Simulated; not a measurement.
# NbGeSb: computed properties

Level of theory: DFT r2SCAN, scalar-relativistic, plane waves, PAW.

Cutoff 500 eV; k points 10×10×6 on the computed 6-atom cell (Γ-centred); Gaussian smearing, width 0.10 eV; no spin polarisation.

The structure is relaxed at this level of theory with its symmetry kept. Whether it is the stable form of this composition wasn't checked.

```yaml
crystal:
  lattice:
    - [3.73165, 0.00000, 0.00000]
    - [0.00000, 3.73165, 0.00000]
    - [0.00000, 0.00000, 8.23969]
  atoms:
    - { symbol: Nb, position: [0.00000, 0.50000, 0.75461] }
    - { symbol: Nb, position: [0.50000, 0.00000, 0.24539] }
    - { symbol: Ge, position: [0.00000, 0.00000, 0.00000] }
    - { symbol: Ge, position: [0.50000, 0.50000, 0.00000] }
    - { symbol: Sb, position: [0.00000, 0.50000, 0.38694] }
    - { symbol: Sb, position: [0.50000, 0.00000, 0.61306] }
```

Task: Formation energy from the elements' standard states (uncorrected)?

Result: -0.371 eV/atom.

Task: Density of states at the Fermi level?

Result: 1.00 states/eV per cell.

Task: Löwdin character within 0.5 eV of the Fermi level?

Result: Nb 4d 66 %, Sb 5p 15 %, Ge 4p 11 %.

Task: Bader charges (e)?

Result: Nb (2 in the cell) 0.97, Ge (2 in the cell) -0.44, Sb (2 in the cell) -0.53.

Spin-orbit coupling is left out, which matters for the bands of heavy elements.

Cost: 4 timed runs behind this took 4.8 s to 3.3 min of wall time each, on one thread (processor not recorded). For example: r2SCAN single point, 3.3 min. The program was a development build.
